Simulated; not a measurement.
All numbers below come from DFT PBE, scalar-relativistic, plane waves, PAW. All cells share a 420 eV cutoff and Γ-centred k meshes spaced at most about 0.3 Å⁻¹ (about 0.25 or finer for metals, 2π included). No spin polarisation.

Temperature and zero-point effects are left out.

Question: Which of these relaxed structures of AlGaAs₂ is the lowest in energy?
A.

```
Al Ga As
1.0
     4.05840    0.00000    0.00000
     0.00000    4.05840    0.00000
     0.00000    0.00000    5.73349
Al Ga As
1 1 2
Cartesian
  2.0292 2.0292 2.8667
  0.0000 0.0000 0.0000
  2.0292 0.0000 1.4432
  0.0000 2.0292 4.2903
```

B.

```
Al Ga As
1.0
     2.85404    0.00000    0.00000
    -1.42702    2.47167    0.00000
     0.00000    0.00000   10.74678
Al Ga As
1 1 2
Direct
  0.00000 0.00000 0.50000
  0.00000 0.00000 0.00000
  0.00000 0.00000 0.74763
  0.00000 0.00000 0.25237
```

C.

```
Al Ga As
1.0
     5.20532    0.00000    0.00000
     0.00000   10.66817    0.00000
     0.00000    0.00000    2.77308
Al Ga As
2 2 4
Direct
  0.25000 0.00000 0.24774
  0.75000 0.00000 0.75226
  0.25000 0.50000 0.24690
  0.75000 0.50000 0.75310
  0.75000 0.75353 0.90888
  0.25000 0.75353 0.09112
  0.25000 0.24647 0.09112
  0.75000 0.24647 0.90888
```

D.

```
Al Ga As
1.0
     4.69108    0.00000    0.00000
    -2.34554    4.06260    0.00000
     0.00000    0.00000    5.07876
Al Ga As
1 1 2
Direct
  0.00000 0.00000 0.96090
  0.00000 0.00000 0.46026
  0.33333 0.66667 0.16153
  0.66667 0.33333 0.16153
```

Answer: A. The next of these, C, lies 0.47 eV/atom higher. Forms: A P-4m2; C Pmma; B P6/mmm; D P6mm. Counting As atoms around Al and Ga (those within 1.25 times the shortest such distance or 1.15 times the sum of covalent radii, 1.27 where that leaves under three; the shortest distance is added where it exceeds 1.18 times the sum of covalent radii): A has Al 4, Ga 4; C has Al 2, Ga 2; B has Al 2, Ga 2; D has Al 6 from 2.9 Å, Ga 6 from 3.1 Å. Origin: A, B and D, invented; C, invented, then shaken at random and relaxed again. Shaken at random and relaxed again, A came back. Shaken at random and relaxed again, B falls into C, 37 meV/atom lower, so it is a saddle point or a shallow minimum.

Cells without such a test can be saddle points. Some types were kept out of the candidates beforehand, so the set may lack a known form.
